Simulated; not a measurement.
An input for Nb

System: Nb, a measured crystal structure (space group Im-3m); the cell holds 1 atom. Source: COD entry 4111969, which need not be the ambient phase.

These are results of an electronic-structure code, DFT, r2SCAN, PAW, plane waves, scalar-relativistic, not measurements.

```yaml
crystal:
  lattice:
    - [-1.66395, 1.66395, 1.66395]
    - [1.66395, -1.66395, 1.66395]
    - [1.66395, 1.66395, -1.66395]
  atoms:
    - { symbol: Nb, position: [0.0, 0.0, 0.0] }
hamiltonian:
  xc: r2scan
  pseudopotentials: { kind: paw }
basis:
  ecutwfc: 500
kpoints:
  mp_grid: { grid: [0, 4, 4] }
scf:
  occupations: { method: fermi_dirac, width: 0.05 }
  lower_state_search: "off"
output:
  forces: true
  stress: true
```

Command:
```sh
dft run input.yaml --threads 2 --pin off --max-ram 5120MiB --backend cpu --events-out ev --progress --plain --runs-dir out
```

Machine: 2 threads of Intel(R) Xeon(R) Platinum 8488C (Sapphire Rapids), on a shared host.

Problem. Does the program run this input?

Solution. No, it refuses it: invalid value for `kpoints.mp_grid.grid`: each dimension must be in 1..=255

Problem. What has to change?

Solution. The fault: mesh with a zero. Each direction needs at least one point. Without it the same cell converges in 6 iterations, with no gap on the k-mesh.
